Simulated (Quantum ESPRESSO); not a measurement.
# AlIr (Pm-3m) in Quantum ESPRESSO: a series of runs, part 2 of 2

Quantum ESPRESSO 7.5. Earlier steps stand in the parts before.

### 3 Energy-loss spectrum, LDA

The input, pw.in:

```
&CONTROL
  calculation = 'scf'
  prefix = 'pwscf'
  outdir = './tmp'
  pseudo_dir = './pseudo'
  tprnfor = .true.
  tstress = .true.
  disk_io = 'low'
/
&SYSTEM
  ibrav = 0
  nat = 2
  ntyp = 2
  ecutwfc = 56
  nbnd = 16
  occupations = 'smearing'
  smearing = 'gaussian'
  degauss = 0.01999163
/
&ELECTRONS
  conv_thr = 4d-10
  electron_maxstep = 120
  mixing_beta = 0.5
/
ATOMIC_SPECIES
Ir   192.2170 Ir.upf
Al    26.9815 Al.upf
CELL_PARAMETERS angstrom
   2.9945548500    0.0000000000    0.0000000000
   0.0000000000    2.9945548500    0.0000000000
   0.0000000000    0.0000000000    2.9945548500
ATOMIC_POSITIONS crystal
Ir     0.5000000000    0.5000000000    0.5000000000
Al     0.0000000000    0.0000000000    0.0000000000
K_POINTS automatic
6 6 6 1 1 1
```

The input, gamma.in:

```
&CONTROL
  calculation = 'bands'
  prefix = 'pwscf'
  outdir = './tmp'
  pseudo_dir = './pseudo'
  disk_io = 'low'
  verbosity = 'high'
/
&SYSTEM
  ibrav = 0
  nat = 2
  ntyp = 2
  ecutwfc = 56
  nbnd = 16
  occupations = 'smearing'
  smearing = 'gaussian'
  degauss = 0.01999163
/
&ELECTRONS
  conv_thr = 1d-08
  electron_maxstep = 120
  mixing_beta = 0.5
  diago_full_acc = .true.
  startingwfc = 'random'
/
ATOMIC_SPECIES
Ir   192.2170 Ir.upf
Al    26.9815 Al.upf
CELL_PARAMETERS angstrom
   2.9945548500    0.0000000000    0.0000000000
   0.0000000000    2.9945548500    0.0000000000
   0.0000000000    0.0000000000    2.9945548500
ATOMIC_POSITIONS crystal
Ir     0.5000000000    0.5000000000    0.5000000000
Al     0.0000000000    0.0000000000    0.0000000000
K_POINTS crystal
1
0.0 0.0 0.0 1
```

The input, scf2.in:

```
&CONTROL
  calculation = 'scf'
  prefix = 'pwscf'
  outdir = './tmp'
  pseudo_dir = './pseudo'
  tprnfor = .true.
  tstress = .true.
  disk_io = 'low'
/
&SYSTEM
  ibrav = 0
  nat = 2
  ntyp = 2
  ecutwfc = 56
  nbnd = 16
  occupations = 'fixed'
/
&ELECTRONS
  conv_thr = 1d-11
  electron_maxstep = 120
  mixing_beta = 0.5
  startingpot = 'file'
/
ATOMIC_SPECIES
Ir   192.2170 Ir.upf
Al    26.9815 Al.upf
CELL_PARAMETERS angstrom
   2.9945548500    0.0000000000    0.0000000000
   0.0000000000    2.9945548500    0.0000000000
   0.0000000000    0.0000000000    2.9945548500
ATOMIC_POSITIONS crystal
Ir     0.5000000000    0.5000000000    0.5000000000
Al     0.0000000000    0.0000000000    0.0000000000
K_POINTS automatic
6 6 6 1 1 1
```

The input, eels.in:

```
&LR_INPUT
  prefix = 'pwscf'
  outdir = './tmp'
  restart_step = 5000
  restart = .false.
/
&LR_CONTROL
  calculator = 'lanczos'
  approximation = 'RPA_with_CLFE'
  q1 = 0
  q2 = 0
  q3 = 0.4765982067
  itermax = 600
/
```

The input, spectrum.in:

```
&LR_INPUT
  prefix = 'pwscf'
  outdir = './tmp'
  eels = .true.
  itermax0 = 600
  itermax = 20000
  extrapolation = 'osc'
  epsil = 0.05
  units = 1
  start = 0
  end = 40
  increment = 0.2
/
```

The input, spectrum_short.in:

```
&LR_INPUT
  prefix = 'pwscf'
  outdir = './tmp'
  eels = .true.
  itermax0 = 400
  itermax = 20000
  extrapolation = 'osc'
  epsil = 0.05
  units = 1
  start = 0
  end = 40
  increment = 0.2
/
```

Potentials or basis: PseudoDojo 0.4.1 SR LDA stringent.

Run with:

```sh
$ OMP_NUM_THREADS=1 pw.x -in pw.in > pw.out
$ OMP_NUM_THREADS=1 pw.x -in gamma.in > gamma.out
$ OMP_NUM_THREADS=1 pw.x -in scf2.in > scf2.out
$ OMP_NUM_THREADS=1 turbo_eels.x -in eels.in > eels.out
$ OMP_NUM_THREADS=1 turbo_spectrum.x -in spectrum.in > spectrum.out
$ OMP_NUM_THREADS=1 turbo_spectrum.x -in spectrum_short.in > spectrum_short.out
```

pw.out:

```text
This program is part of the open-source Quantum ESPRESSO suite
     for quantum simulation of materials; please cite
[... 9 lines left out ...]
     --------------------
     sticks:   dense  smooth     PW     G-vecs:    dense   smooth      PW
     Sum         577     577    177                10251    10251    1743

     Using Slab Decomposition

     bravais-lattice index     =            0
     lattice parameter (alat)  =       5.6589  a.u.
     unit-cell volume          =     181.2147 (a.u.)^3
     number of atoms/cell      =            2
     number of atomic types    =            2
     number of electrons       =        20.00
     number of Kohn-Sham states=           16
     kinetic-energy cutoff     =      56.0000  Ry
     charge density cutoff     =     224.0000  Ry
     scf convergence threshold =      4.0E-10
     mixing beta               =       0.5000
     number of iterations used =            8  plain     mixing
     Exchange-correlation= SLA  PW   NOGX NOGC
                           (   1   4   0   0   0   0   0)

     celldm(1)=   5.658889  celldm(2)=   0.000000  celldm(3)=   0.000000
     celldm(4)=   0.000000  celldm(5)=   0.000000  celldm(6)=   0.000000

     crystal axes: (cart. coord. in units of alat)
               a(1) = (   1.000000   0.000000   0.000000 )
               a(2) = (   0.000000   1.000000   0.000000 )
               a(3) = (   0.000000   0.000000   1.000000 )

     reciprocal axes: (cart. coord. in units 2 pi/alat)
               b(1) = (  1.000000  0.000000  0.000000 )
               b(2) = (  0.000000  1.000000  0.000000 )
               b(3) = (  0.000000  0.000000  1.000000 )

     PseudoPot. # 1 for Ir read from file:
     Ir.upf
     Pseudo is Norm-conserving + core correction, Zval = 17.0
     Generated using ONCVPSP code by D. R. Hamann
     Using radial grid of 1296 points,  8 beta functions with:
                l(1) =   0
                l(2) =   0
                l(3) =   1
                l(4) =   1
                l(5) =   2
                l(6) =   2
                l(7) =   3
                l(8) =   3

     PseudoPot. # 2 for Al read from file:
     Al.upf
     Pseudo is Norm-conserving + core correction, Zval =  3.0
     Generated using ONCVPSP code by D. R. Hamann
     Using radial grid of 1854 points,  6 beta functions with:
                l(1) =   0
                l(2) =   0
                l(3) =   1
                l(4) =   1
                l(5) =   2
                l(6) =   2

     atomic species   valence    mass     pseudopotential
     Ir               17.00   192.21700     Ir( 1.00)
     Al                3.00    26.98150     Al( 1.00)

     48 Sym. Ops., with inversion, found

   Cartesian axes

     site n.     atom                  positions (alat units)
         1        Ir     tau(   1) = (   0.5000000   0.5000000   0.5000000  )
         2        Al     tau(   2) = (   0.0000000   0.0000000   0.0000000  )

     number of k points=    10  Gaussian smearing, width (Ry)=  0.0200
                       cart. coord. in units 2pi/alat
        k(    1) = (   0.0833333   0.0833333   0.0833333), wk =   0.0740741
        k(    2) = (   0.0833333   0.0833333   0.2500000), wk =   0.2222222
        k(    3) = (   0.0833333   0.0833333   0.4166667), wk =   0.2222222
        k(    4) = (   0.0833333   0.2500000   0.2500000), wk =   0.2222222
        k(    5) = (   0.0833333   0.2500000   0.4166667), wk =   0.4444444
        k(    6) = (   0.0833333   0.4166667   0.4166667), wk =   0.2222222
        k(    7) = (   0.2500000   0.2500000   0.2500000), wk =   0.0740741
        k(    8) = (   0.2500000   0.2500000   0.4166667), wk =   0.2222222
        k(    9) = (   0.2500000   0.4166667   0.4166667), wk =   0.2222222
        k(   10) = (   0.4166667   0.4166667   0.4166667), wk =   0.0740741

     Dense  grid:    10251 G-vectors     FFT dimensions: (  27,  27,  27)

     Initial potential from superposition of free atoms

     starting charge      19.9977, renormalised to      20.0000
     Starting wfcs are   14 randomized atomic wfcs +    2 random wfcs

     Self-consistent Calculation

     iteration #  1     ecut=    56.00 Ry     beta= 0.50
     Davidson diagonalization with overlap
     ethr =  1.00E-02,  avg # of iterations =  4.1

     Threshold (ethr) on eigenvalues was too large:
     Diagonalizing with lowered threshold

     Davidson diagonalization with overlap
     ethr =  1.20E-04,  avg # of iterations =  3.9

     total energy              =    -234.79224830 Ry
     estimated scf accuracy    <       0.02383782 Ry

     iteration #  2     ecut=    56.00 Ry     beta= 0.50
     Davidson diagonalization with overlap
     ethr =  1.19E-04,  avg # of iterations =  1.0
[... 36 lines left out ...]
     total energy              =    -234.79176223 Ry
     estimated scf accuracy    <          3.7E-09 Ry

     iteration #  8     ecut=    56.00 Ry     beta= 0.50
     Davidson diagonalization with overlap
     ethr =  1.83E-11,  avg # of iterations =  2.0

     End of self-consistent calculation

          k = 0.0833 0.0833 0.0833 (  1294 PWs)   bands (ev):

   -74.2538 -30.9637 -30.9627 -30.9627   6.8219  12.9840  12.9840  16.4206
    16.5738  16.5738  22.6957  22.7265  22.7265  28.8421  28.8421  31.3969

          k = 0.0833 0.0833 0.2500 (  1283 PWs)   bands (ev):

   -74.2513 -31.0310 -30.9575 -30.9570   7.8730  13.1269  13.2953  15.5759
    15.5765  16.6851  20.1256  24.1896  24.3029  27.2176  30.4450  32.4737
[... 33 lines left out ...]
   -74.2419 -31.0769 -31.0764 -31.0051  11.1832  12.7721  12.9983  14.8887
    17.1550  17.3292  19.9890  21.7127  22.5823  26.0980  27.9098  28.8019

          k = 0.4167 0.4167 0.4167 (  1289 PWs)   bands (ev):

   -74.2395 -31.0703 -31.0697 -31.0697  11.7115  12.1786  12.1786  17.4899
    17.4899  18.3913  20.3437  21.5589  21.5589  25.6280  26.6455  26.6455

     the Fermi energy is    18.5486 ev

!    total energy              =    -234.79176223 Ry
     estimated scf accuracy    <          2.4E-10 Ry
     smearing contrib. (-TS)   =      -0.00077382 Ry
     internal energy E=F+TS    =    -234.79098841 Ry

     The total energy is F=E-TS. E is the sum of the following terms:
     one-electron contribution =     -73.03152266 Ry
     hartree contribution      =      47.15106886 Ry
     xc contribution           =     -45.04229211 Ry
     ewald contribution        =    -163.86824251 Ry

     convergence has been achieved in   8 iterations

     Forces acting on atoms (cartesian axes, Ry/au):

     atom    1 type  1   force =     0.00000000    0.00000000    0.00000000
     atom    2 type  2   force =     0.00000000    0.00000000    0.00000000

     Total force =     0.000000     Total SCF correction =     0.000000

     Computing stress (Cartesian axis) and pressure

          total   stress  (Ry/bohr**3)                   (kbar)     P=      -79.90
  -0.00054315   0.00000000   0.00000000          -79.90        0.00        0.00
   0.00000000  -0.00054315   0.00000000            0.00      -79.90        0.00
   0.00000000   0.00000000  -0.00054315            0.00        0.00      -79.90

=------------------------------------------------------------------------------=
   JOB DONE.
=------------------------------------------------------------------------------=
```

gamma.out:

```text
This program is part of the open-source Quantum ESPRESSO suite
     for quantum simulation of materials; please cite
         "P. Giannozzi et al., J. Phys.:Condens. Matter 21 395502 (2009);
         "P. Giannozzi et al., J. Phys.:Condens. Matter 29 465901 (2017);
         "P. Giannozzi et al., J. Chem. Phys. 152 154105 (2020);
     in publications or presentations arising from this work. More details at

[... 585 lines left out ...]
          k = 0.0000 0.0000 0.0000 (  1309 PWs)   bands (ev):

   -74.2553 -30.9545 -30.9545 -30.9545   6.4028  12.8255  12.8255  16.8783
    16.8783  16.8783  22.8530  22.8530  22.8530  28.6027  28.6027  29.9727

=------------------------------------------------------------------------------=
   JOB DONE.
=------------------------------------------------------------------------------=
```

scf2.out:

```text
This program is part of the open-source Quantum ESPRESSO suite
     for quantum simulation of materials; please cite
[... 9 lines left out ...]
     --------------------
     sticks:   dense  smooth     PW     G-vecs:    dense   smooth      PW
     Sum         577     577    177                10251    10251    1743
[... 217 lines left out ...]
  -0.00055456   0.00000000   0.00000000          -81.58        0.00        0.00
   0.00000000  -0.00055456   0.00000000            0.00      -81.58        0.00
   0.00000000   0.00000000  -0.00055456            0.00        0.00      -81.58

=------------------------------------------------------------------------------=
   JOB DONE.
=------------------------------------------------------------------------------=
```

It took 3.8 min on 1 thread of Arm Neoverse V1, shared host; peak memory 0.15 GiB.

Results:

```yaml
Free_energy: -3194.5018 eV
Pressure: -8.2 GPa
Peak_of_the_energy-loss_function: 25.4 eV
```

Levels at points of the mesh, in eV from the valence-band top:
```
           k point  band 6  band 7  band 8  band 9  band 10  band 11  band 12  band 13  band 14  band 15
(0.08, 0.08, 0.08)   -5.41   -5.41   -1.97   -1.82    -1.82     4.30     4.34     4.34    10.45    10.45
```

Energy-loss function at q = [0.0, 0.0, 1.0] (Å⁻¹, cartesian):
```tsv
energy (eV)	loss
0.0	0.000
1.8	0.011
3.4	0.028
5.2	0.043
7.0	0.083
8.6	0.106
10.4	0.124
12.2	0.188
13.8	0.279
15.6	0.521
17.4	0.679
19.0	0.674
20.8	0.847
22.4	0.955
24.2	1.133
26.0	1.181
27.6	0.985
29.4	0.810
31.2	0.839
32.8	0.781
34.6	0.618
36.4	0.666
38.0	0.680
39.8	0.523
```

Caveat: the gap on the mesh is small and may close between mesh points, in which case fixed occupations spoil the response. The run has no spin-orbit coupling, so splittings on Ir are missing.
